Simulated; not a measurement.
# MnSe (F-43m): relaxation of the atoms with PBEsol-PBE

Aim: the relaxation of the atoms of MnSe with PBEsol-PBE.

Everything below comes from runs of the program. Logs are shortened: lines on timing, memory, paths and dates and some standing lists are left out, and cuts for length are marked.

### Step 1. The undisturbed crystal

Symmetry: F-43m, No. 216, cubic system. Conventional cell: a = 5.820 Å, b = 5.820 Å, c = 5.820 Å, α = 90.00°, β = 90.00°, γ = 90.00°. Se (site symmetry -43m) has 4 Mn at 2.52 Å as nearest neighbours. Mn (site symmetry -43m) is surrounded by 4 Se at 2.52 Å.

### Step 2. Relaxation of the atoms, PBEsol-PBE, collinear spin, random start (atoms moved at random, drawn with an rms of 0.02 Å)

input.yaml

```yaml
crystal:
  lattice:
    - [0.0, 2.91, 2.91]
    - [2.91, 0.0, 2.91]
    - [2.91, 2.91, 0.0]
  atoms:
    - { symbol: Se, position: [0.749461, 0.747265, 0.747872] }
    - { symbol: Mn, position: [0.000343, -0.000922, -0.000158], spin: 3.98 }
kpoints:
  mp_grid: { grid: [6, 6, 6] }
scf:
  occupations: { method: gaussian, width: 0.05 }
hamiltonian:
  xc: { exchange: pbesol, correlation: pbe }
  pseudopotentials: { kind: all_electron, datasets: crystal }
magnetization:
  spin_polarized: true
output:
  forces: true
  stress: true
relax:
  f_tol: 0.01
  max_steps: 60
```

Potentials or basis: all-electron PAW datasets made for the crystal.

On the command line:

```console
$ dft run input.yaml --threads 2 --pin off --max-ram 6144MiB --backend cpu --events-out ev --progress --plain --runs-dir out
```

Standard output:

```text
Warning: RAYON_NUM_THREADS=2 ignored (pool sized by the plan → 2); use --threads N
The last accepted step is kept in <dir> (removed where the run ends without a failure and the disk answers)
hamiltonian.pseudopotentials.datasets: crystal makes datasets for this crystal and solves the spheres of its atoms anew in each pass: cutoff 360.0 eV, the density's 1440.0 eV; for an error of 0.50 meV an atom under PBE, 1.0 meV for the cell; an energy difference from a run of another recipe may be off by several times the error for the cell, under r2SCAN by more, where some 0.1 meV an atom stays at smaller errors; Mn in spheres of 1.148 Å, 15 of its electrons in bands; Se in spheres of 1.286 Å, 16 of its electrons in bands
Engine: dft, x86_64-unknown-linux-gnu
Pseudopotentials: kind: all_electron
Pseudopotential: Se, paw, valence charge 16, recommended cutoff 360 eV (normal), crystal/all_electron/pbe/scalar/gaussian/Se, Koelling and Harmon's equation, gaussian nucleus
Pseudopotential: Mn, paw, valence charge 15, recommended cutoff 360 eV (normal), crystal/all_electron/pbe/scalar/gaussian/Mn, Koelling and Harmon's equation, gaussian nucleus
Functional definition: unnamed
  exchange = pbe_x(mu = 0.12345679012345678)
  correlation = pbe_c
a search for the magnetic state begins, with frozen cores and fixed partial waves. It gives no result and prints no iterations
the search for the magnetic state of this step took 12 SCF iterations with frozen cores. It stayed in its first state, in which the spheres begin
Crystal: 2 atoms, lattice volume = 49.284 Å³
Basis set: ecut = 360 eV, 749 PW (Γ), exchange–correlation on 54×54×54 points (8 copies of the dense FFT grid, shifted against one another)
Bands: 22, of which v1, the nominal top of the filled ones, is band 16 counted from 1 (15 counted from 0)
Symmetry: 1 space group operations
Space group: P1 (ITA 1), of the structure as read, at distance tolerance 3.7e-5 Å
Magnetic group: BNS 1.1 (UNI 1), of the structure as read, at distance tolerance 3.7e-5 Å
k-points: 112 of 216 (time reversal used)
Non-local potential: Se, projectors of the file, l = 0: 1, l = 1: 1, l = 2: 3
Non-local potential: Mn, projectors of the file, l = 0: 2, l = 1: 2, l = 2: 2
PAW form: soft (Blöchl's): semilocal exchange-correlation on the pseudo side does not see the compensation charge
PAW one-centre angular grid: Se, 590 points (default); XC on its mesh's 1881 points in the sphere
PAW one-centre angular grid: Mn, 590 points (default); XC on its mesh's 1879 points in the sphere
Initial density: read from a saved state, or passed on in memory by an earlier SCF of this step, an earlier step, the calling program or the single point that the run made first
Starting moments: Σ|m| = 3.98 μB on 1 of 2 sites; this step starts from the density that it was given
Initial wavefunctions: pseudopotential atomic-orbital guess
Functional: x = pbesol(κ = 0.804, μ = 0.12345679012345678), c = pbe(β = 0.06672455060314922)
iter 1 solved again at ethr=1.14e-5 eV; its pass at ethr=1.00e-1 eV (dr2=3.52e-3 eV) is discarded
SCF iter   1: F=—  HF=-97568.373721 eV  |F-HF|=—  |Δ(HF+E_count)|=         —  Δρ=4.76e-3 (↑4.76e-3 ↓2.74e-3)  dr2=3.62e-3  dr2_m=1.92e-3  M=4.857 μB ∫|m|=4.857 μB  β_m=0.30  ethr=1.14e-5  ⟨swp⟩=7.4  Hψ=37255  notcnv=0
preconditioner: auto → none  [insulator: Δε(μ)=0.064 eV  Ē_g=9.021 eV  σ=0.050 eV  W_gap=0.62  n_scr=14 (ndim 8)  ℏωp=19.1 eV  f_vac=0.113  D(μ)=1.42/eV (n_scr^D=14)  ε∞_Penn≈5.5]
SCF iter   2: F=—  HF=-97568.363004 eV  |F-HF|=—  |Δ(HF+E_count)|=   1.07e-2  Δρ=3.89e-3 (↑3.89e-3 ↓2.10e-3)  dr2=4.51e-3  dr2_m=9.71e-4  M=4.867 μB ∫|m|=4.867 μB  β_m=0.61  ethr=1.14e-5  ⟨swp⟩=3.1  Hψ=12255  notcnv=0
SCF iter   3: F=—  HF=-97568.363661 eV  |F-HF|=—  |Δ(HF+E_count)|=   6.57e-4  Δρ=5.02e-3 (↑3.96e-3 ↓5.02e-3)  dr2=4.68e-2  dr2_m=3.41e-4  M=4.829 μB ∫|m|=4.829 μB  β_m=0.46  ethr=1.14e-5  ⟨swp⟩=3.6  Hψ=14691  notcnv=0
iter 4 solved again at ethr=4.57e-7 eV; its pass at ethr=1.14e-5 eV (dr2=1.42e-4 eV) is discarded
SCF iter   4: F=—  HF=-97568.353407 eV  |F-HF|=—  |Δ(HF+E_count)|=   1.03e-2  Δρ=4.34e-4 (↑3.79e-4 ↓4.34e-4)  dr2=1.49e-4  dr2_m=2.99e-6  M=4.860 μB ∫|m|=4.860 μB  β_m=0.46  ethr=4.57e-7  ⟨swp⟩=3.0  Hψ=36290  notcnv=0
SCF iter   5: F=—  HF=-97568.352993 eV  |F-HF|=—  |Δ(HF+E_count)|=   4.14e-4  Δρ=2.74e-4 (↑2.44e-4 ↓2.74e-4)  dr2=5.86e-5  dr2_m=1.57e-6  M=4.858 μB ∫|m|=4.858 μB  β_m=0.73  ethr=4.57e-7  ⟨swp⟩=3.0  Hψ=9651  notcnv=0
SCF iter   6: F=—  HF=-97568.352732 eV  |F-HF|=—  |Δ(HF+E_count)|=   2.62e-4  Δρ=5.03e-5 (↑4.60e-5 ↓5.03e-5)  dr2=1.32e-6  dr2_m=5.15e-7  M=4.856 μB ∫|m|=4.856 μB  β_m=0.80  ethr=1.89e-7  ⟨swp⟩=3.5  Hψ=9795  notcnv=0
SCF iter   7: F=—  HF=-97568.352731 eV  |F-HF|=—  |Δ(HF+E_count)|=   5.36e-7  Δρ=1.40e-5 (↑1.40e-5 ↓8.20e-6)  dr2=5.77e-8  dr2_m=3.97e-8  M=4.856 μB ∫|m|=4.856 μB  β_m=0.84  ethr=4.27e-9  ⟨swp⟩=4.0  Hψ=12273  notcnv=0
SCF iter   8: F=-97568.352731 eV  HF=-97568.352731 eV  |F-HF|=2.93e-8  |Δ(HF+E_count)|=   6.28e-8  Δρ=5.73e-6 (↑2.67e-6 ↓5.73e-6)  dr2=1.79e-8  dr2_m=3.87e-9  M=4.856 μB ∫|m|=4.856 μB  ethr=1.86e-10  ⟨swp⟩=3.0  Hψ=11163  notcnv=0
SCF 1 converged in 8 iterations: F = -97568.352733 eV  dr2 = 1.79e-8
a single point of the input's cell can leave the moments in the input for a lower state (scf.lower_state_search): this run first made a single point of its cell. This run's own SCFs start from the density of the state that the single point found, with the moments in the input. The single point stayed on the moments in the input.
Stability of the state it starts from, as read at its close in the collinear treatment: not read negative (Ritz values of 1 − χ₀K, real part plus size of imaginary part, from 0.67 to 0.92, by its mixing steps under no symmetry); its run was given moments
iter 1 solved again at ethr=5.46e-11 eV; its pass at ethr=1.00e-1 eV (dr2=1.22e-3 eV) is discarded
SCF iter   1: F=—  HF=-97568.352731 eV  |F-HF|=—  |Δ(HF+E_count)|=         —  Δρ=5.75e-6 (↑3.13e-6 ↓5.75e-6)  dr2=1.71e-8  dr2_m=4.58e-9  M=4.856 μB ∫|m|=4.856 μB  β_m=0.30  ethr=5.46e-11  ⟨swp⟩=6.8  Hψ=87884  notcnv=0
preconditioner: auto → none  [insulator: Δε(μ)=0.066 eV  Ē_g=9.031 eV  σ=0.050 eV  W_gap=0.63  n_scr=14 (ndim 8)  ℏωp=19.1 eV  f_vac=0.113  D(μ)=1.40/eV (n_scr^D=14)  ε∞_Penn≈5.5]
SCF iter   2: F=—  HF=-97568.352731 eV  |F-HF|=—  |Δ(HF+E_count)|=   8.67e-9  Δρ=3.84e-6 (↑3.84e-6 ↓2.66e-6)  dr2=1.99e-9  dr2_m=4.07e-9  M=4.856 μB ∫|m|=4.856 μB  β_m=0.65  ethr=5.46e-11  ⟨swp⟩=3.0  Hψ=10900  notcnv=0
SCF iter   3: F=—  HF=-97568.352732 eV  |F-HF|=—  |Δ(HF+E_count)|=   1.15e-7  Δρ=1.46e-5 (↑1.33e-5 ↓1.46e-5)  dr2=4.13e-7  dr2_m=2.76e-9  M=4.856 μB ∫|m|=4.856 μB  β_m=0.46  ethr=6.43e-12  ⟨swp⟩=4.0  Hψ=13381  notcnv=0
SCF iter   4: F=-97568.352731 eV  HF=-97568.352731 eV  |F-HF|=8.44e-10  |Δ(HF+E_count)|=   1.09e-7  Δρ=1.20e-6 (↑1.20e-6 ↓4.05e-7)  dr2=8.73e-10  dr2_m=2.05e-10  M=4.856 μB ∫|m|=4.856 μB  ethr=6.43e-12  ⟨swp⟩=4.0  Hψ=12646  notcnv=0
SCF 2 converged in 4 iterations: F = -97568.352733 eV  dr2 = 8.73e-10
  Residual-converged pass: ⟨swp⟩=2.4  Hψ=5672  notcnv=0  max |occ|·‖R‖ = 6.7e-6 eV (tolerance 6.7e-6 eV)  dr2=9.27e-10  dr2_m=2.14e-10  dr2_onsite=1.25e-9  max |Δocc| = 1.2e-11
relax step   1: F+E_penalty+E_count = -97568.35273337 eV  Δ(F+E_penalty+E_count) = +0.000e0 eV  max|allowed force component| = 5.566e-2 eV/Å  Δτ_max = 0.0000 Å  (4 SCF iters, dr2 threshold 1.00e-7 eV, accepted)
Initial density: handed on by an earlier stage of this run
Initial wavefunctions: those handed on with the density
iter 1 solved again at ethr=9.43e-8 eV; its pass at ethr=1.00e-1 eV (dr2=3.98e-4 eV) is discarded
SCF iter   1: F=—  HF=-97568.353233 eV  |F-HF|=—  |Δ(HF+E_count)|=         —  Δρ=2.66e-4 (↑2.34e-4 ↓2.66e-4)  dr2=2.90e-5  dr2_m=1.58e-5  M=4.856 μB ∫|m|=4.856 μB  β_m=0.30  ethr=9.43e-8  ⟨swp⟩=3.0  Hψ=50979  notcnv=0
preconditioner: auto → none  [insulator: Δε(μ)=0.068 eV  Ē_g=9.031 eV  σ=0.050 eV  W_gap=0.65  n_scr=14 (ndim 8)  ℏωp=19.1 eV  f_vac=0.114  D(μ)=1.40/eV (n_scr^D=14)  ε∞_Penn≈5.5]
SCF iter   2: F=—  HF=-97568.353247 eV  |F-HF|=—  |Δ(HF+E_count)|=   1.39e-5  Δρ=1.90e-4 (↑1.57e-4 ↓1.90e-4)  dr2=1.12e-5  dr2_m=8.26e-6  M=4.856 μB ∫|m|=4.856 μB  β_m=0.61  ethr=9.34e-8  ⟨swp⟩=2.1  Hψ=8464  notcnv=0
iter 3 solved again at ethr=1.30e-9 eV; its pass at ethr=3.60e-8 eV (dr2=4.03e-7 eV) is discarded
SCF iter   3: F=—  HF=-97568.353267 eV  |F-HF|=—  |Δ(HF+E_count)|=   2.05e-5  Δρ=2.57e-5 (↑2.42e-5 ↓2.57e-5)  dr2=4.00e-7  dr2_m=1.95e-7  M=4.856 μB ∫|m|=4.856 μB  β_m=0.67  ethr=1.30e-9  ⟨swp⟩=3.2  Hψ=18972  notcnv=0
SCF iter   4: F=—  HF=-97568.353268 eV  |F-HF|=—  |Δ(HF+E_count)|=   8.37e-7  Δρ=2.65e-5 (↑2.29e-5 ↓2.65e-5)  dr2=1.31e-6  dr2_m=3.25e-8  M=4.856 μB ∫|m|=4.856 μB  β_m=0.51  ethr=1.29e-9  ⟨swp⟩=3.9  Hψ=11383  notcnv=0
SCF iter   5: F=-97568.353268 eV  HF=-97568.353268 eV  |F-HF|=1.54e-8  |Δ(HF+E_count)|=   2.87e-7  Δρ=6.82e-6 (↑6.82e-6 ↓6.60e-6)  dr2=2.35e-8  dr2_m=1.51e-8  M=4.856 μB ∫|m|=4.856 μB  ethr=1.29e-9  ⟨swp⟩=3.3  Hψ=10456  notcnv=0
SCF 3 converged in 5 iterations: F = -97568.353270 eV  dr2 = 2.35e-8
  Residual-converged pass: ⟨swp⟩=3.0  Hψ=10726  notcnv=0  max |occ|·‖R‖ = 9.2e-6 eV (tolerance 9.3e-6 eV)  dr2=2.43e-8  dr2_m=1.51e-8  dr2_onsite=4.15e-8  max |Δocc| = 6.1e-11
relax step   2: F+E_penalty+E_count = -97568.35326999 eV  Δ(F+E_penalty+E_count) = -5.366e-4 eV  max|allowed force component| = 2.222e-2 eV/Å  Δτ_max = 0.0048 Å  (5 SCF iters, dr2 threshold 1.94e-7 eV, accepted)
iter 1 solved again at ethr=4.15e-8 eV; its pass at ethr=3.85e-7 eV (dr2=3.01e-4 eV) is discarded
SCF iter   1: F=—  HF=-97568.353352 eV  |F-HF|=—  |Δ(HF+E_count)|=         —  Δρ=1.74e-4 (↑1.54e-4 ↓1.74e-4)  dr2=1.20e-5  dr2_m=7.05e-6  M=4.856 μB ∫|m|=4.856 μB  β_m=0.30  ethr=4.15e-8  ⟨swp⟩=3.0  Hψ=58572  notcnv=0
preconditioner: auto → none  [insulator: Δε(μ)=0.071 eV  Ē_g=9.031 eV  σ=0.050 eV  W_gap=0.67  n_scr=14 (ndim 8)  ℏωp=19.1 eV  f_vac=0.113  D(μ)=1.41/eV (n_scr^D=14)  ε∞_Penn≈5.5]
SCF iter   2: F=—  HF=-97568.353358 eV  |F-HF|=—  |Δ(HF+E_count)|=   6.43e-6  Δρ=1.25e-4 (↑1.04e-4 ↓1.25e-4)  dr2=4.61e-6  dr2_m=3.70e-6  M=4.856 μB ∫|m|=4.856 μB  β_m=0.61  ethr=3.87e-8  ⟨swp⟩=2.2  Hψ=8485  notcnv=0
SCF iter   3: F=—  HF=-97568.353368 eV  |F-HF|=—  |Δ(HF+E_count)|=   9.56e-6  Δρ=2.40e-5 (↑2.18e-5 ↓2.40e-5)  dr2=7.24e-7  dr2_m=9.36e-8  M=4.855 μB ∫|m|=4.855 μB  β_m=0.60  ethr=1.49e-8  ⟨swp⟩=4.0  Hψ=10576  notcnv=0
SCF iter   4: F=—  HF=-97568.353368 eV  |F-HF|=—  |Δ(HF+E_count)|=   2.59e-7  Δρ=2.12e-5 (↑1.90e-5 ↓2.12e-5)  dr2=7.91e-7  dr2_m=3.03e-8  M=4.856 μB ∫|m|=4.856 μB  β_m=0.49  ethr=2.34e-9  ⟨swp⟩=3.4  Hψ=10580  notcnv=0
iter 5 solved again at ethr=9.01e-11 eV; its pass at ethr=2.34e-9 eV (dr2=2.79e-8 eV) is discarded
SCF iter   5: F=-97568.353368 eV  HF=-97568.353368 eV  |F-HF|=6.30e-9  |Δ(HF+E_count)|=   1.32e-7  Δρ=5.46e-6 (↑5.46e-6 ↓5.46e-6)  dr2=2.69e-8  dr2_m=8.29e-9  M=4.856 μB ∫|m|=4.856 μB  ethr=9.01e-11  ⟨swp⟩=2.5  Hψ=17588  notcnv=0
SCF 4 converged in 5 iterations: F = -97568.353370 eV  dr2 = 2.69e-8
  Residual-converged pass: ⟨swp⟩=3.7  Hψ=11778  notcnv=0  max |occ|·‖R‖ = 5.2e-6 eV (tolerance 5.3e-6 eV)  dr2=2.63e-8  dr2_m=8.36e-9  dr2_onsite=2.54e-8  max |Δocc| = 6.2e-11
relax step   3: F+E_penalty+E_count = -97568.35336974 eV  Δ(F+E_penalty+E_count) = -9.975e-5 eV  max|allowed force component| = 1.610e-4 eV/Å  Δτ_max = 0.0031 Å  (5 SCF iters, accepted)
SCF converged after 5 iterations
Magnetization: 4.8556 μB (17.9278 up, 13.0722 down)
Absolute magnetization: 4.8556 μB (∫|ρ↑−ρ↓|)
Spin contamination: 0.1203 ħ² per cell (⟨S²⟩ above its minimum at these occupations)
Per-site moments (μB) at R_I (Å): [(0.0753031740996607, 1.0395447760349688), (4.180155243385461, 1.0395447760349688)]
Free energy (F): -97568.353370 eV
Harris-Foulkes:  -97568.353370 eV  (|F-HF|=6.30e-9)
Internal energy: -97568.351613 eV  (E = F + TS)
E sigma→0 (E₀):  -97568.352492 eV
Entropy (-TS):   -0.001756 eV (-0.878 meV/atom)
Past the cutoff: the bands carry plane waves up to 1.75 times it, of which those up to 1.5 times it add -0.000577 eV an atom, each by itself; the spheres take 0.000357 eV an atom off the energy for waves past 1.75 times it
By the cutoff:   a pressure is off by up to 0.007 GPa (1.2 times the spheres' own share and the shells' term, over an atom's volume, and 0.004 GPa: a bound that held against runs at twice the plane waves)
Past the cutoffs: a stress includes 0.0020 GPa for waves and charges beyond them, in addition to the slope of what the spheres take
In the spheres:  the bands' charges fall short by 9.1e-6 e at most (sound up to 1e-3)
Fermi energy:    8.607684 eV
--- Per-component energies (eV) ---
  E_band       = -724.424300
  E_kinetic    = 317.998539
  E_local      = -4004.100659  (includes V_loc(G=0)·N_el)
  E_nonlocal   = -1389.149900
  E_hartree    = 1892.474208
  E_xc         = -133.256770
  E_vxc        = -174.070880  (∫ρ·V_xc dr)
  E_paw        = -101045.626482  (= ΣΔE_a)
  E_vpaw       = -9257.716221  (= ΣTr[D̂ρ^β])
  E_ewald      = -3204.351528
  E_smearing   = -0.001756  (= −TS)
  E_closure    = 9997.660978  (closes the sum)
  Σ components = -97568.353370   (vs F -97568.353370, Δ=1.46e-11)
  The terms above E_closure are by the made datasets' own strengths, without shells solved beside the bands.
--- Forces (eV/Å), atoms counted from 1 ---
  atom   1  Se     0.00016940     0.00013334     0.00012708
  atom   2  Mn    -0.00015267    -0.00011886    -0.00011319
  max |Σ_I F_I| component: 1.67e-5 eV/Å
--- Stress (GPa, compression-positive) ---
       -0.857593      -0.000771      -0.000812
       -0.000771      -0.857589      -0.001054
       -0.000812      -0.001054      -0.857591
  P = ⅓ Tr σ = -0.8576 GPa (-8.576 kbar)
--- Relaxed structure (3 steps of the walk, 3 accepted, 0 SCFs on fresh bases) ---
  F+E_penalty+E_count = -97568.35336974 eV   max|allowed force component| = 1.610e-4 eV/Å
  atoms:
    - { symbol: Se, position: [0.7499001418049216, 0.7481680023019599, 0.7488532237597518] }
    - { symbol: Mn, position: [-9.614180492154196e-5, -0.001825002301959804, -0.0011392237597519642] }
```

It took 2.2 min on 2 threads of Intel Xeon Platinum 8175M at 2.50GHz (Skylake/Cascade Lake), shared host; peak memory 1.3 GiB.

What came out:

```
Free energy               : -97568.3534 eV
Energy gained by relaxing : 0.3 meV/atom
Ionic steps               : 3
Pressure after relaxing   : -0.9 GPa
Net moment                : 4.86 μB per cell
Absolute moment           : 4.86 μB per cell
Site moments              : Se +0.08; Mn +4.18 μB
```

Step by step:
| step | energy change (eV) | largest force (eV/Å) |
| --- | --- | --- |
| 1 | 0.0000 | 0.0794 |
| 2 | -0.0005 | 0.0318 |
| 3 | -0.0006 | 0.0002 |

Final structure:
```cif
data_structure
_symmetry_space_group_name_H-M 'P 1'
_symmetry_Int_Tables_number 1
_cell_length_a 4.1154
_cell_length_b 4.1154
_cell_length_c 4.1154
_cell_angle_alpha 60.000
_cell_angle_beta 60.000
_cell_angle_gamma 60.000
_cell_volume 49.28
loop_
_atom_site_label
_atom_site_type_symbol
_atom_site_fract_x
_atom_site_fract_y
_atom_site_fract_z
_atom_site_occupancy
Se1 Se 0.74990 0.74817 0.74885 1
Mn1 Mn 0.99990 0.99817 0.99886 1
```

Caveat: a cell with one magnetic atom can't hold antiferromagnetic order, which such compounds often take.
